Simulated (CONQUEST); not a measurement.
Crystal: Ta2C.

```
Ta C
1.0
     3.10590    0.00000    0.00000
     0.00000    4.94640    0.00000
     0.00000    0.00000    5.37958
Ta C
4 2
Direct
  0.00000 0.74799 0.33333
  0.50000 0.74799 0.83333
  0.00000 0.25201 0.66667
  0.50000 0.25201 0.16667
  0.00000 0.00000 0.00000
  0.50000 0.00000 0.50000
```

| Quantity | Value |
| --- | --- |
| Program | CONQUEST 1.3 |
| Task | single point |
| Functional | PBE |
| Potentials or basis | PseudoDojo NC PBE, DZP, grid cutoff 120 Ha |
| k mesh | 9 × 6 × 5 |
| Occupations | fermi-dirac, width 0.05 eV |
| Spin | no spin polarisation |

On this cell: pressure 6.1 GPa; largest force 0.568 eV/Å; band gap on the k mesh none (metal or under the smearing width).

The same run follows on a disturbed copy (atoms moved at random, drawn with an rms of 0.05 Å):

```xyz
6
Lattice="3.1059 0.0000 0.0000 0.0000 4.9464 0.0000 0.0000 0.0000 5.3796" Properties=species:S:1:pos:R:3 pbc="T T T"
Ta    0.0065    3.7186    1.8254
Ta    1.5595    3.7186    4.5152
Ta    0.0040    1.2819    3.5770
Ta    1.5569    1.2819    0.8873
C     1.5345    0.0297    2.7194
C     3.0874    0.0297    0.0296
```

Q: What changes?

A: The energy (extrapolated to zero smearing) moves by +1.8 meV/atom; pressure 5.8 GPa; largest force 0.584 eV/Å; band gap on the k mesh none (metal or under the smearing width).

Forces on the atoms (eV/Å):
```
Ta  -0.242 -0.269 -0.050
Ta  -0.242 -0.269 -0.050
Ta  -0.233  0.325  0.388
Ta  -0.233  0.325  0.388
C    0.467 -0.057 -0.345
C    0.467 -0.057 -0.345
```

Stress tensor (GPa, compression positive):
```
 6.53  0.02 -0.04
 0.02  4.54  1.34
-0.04  1.34  6.18
```

Caveats: the box holds several primitive cells, so bands are folded and the points are those of the box's own zone; the basis of atomic orbitals isn't converged, which shifts pressures, moduli and gaps.

Time and hardware: two timed runs behind this (PBE single point) needed 3.4 min of wall time each, on one thread of Intel Xeon Platinum 8488C (Sapphire Rapids). Launch command: `Conquest`. The hosts were shared with other jobs.
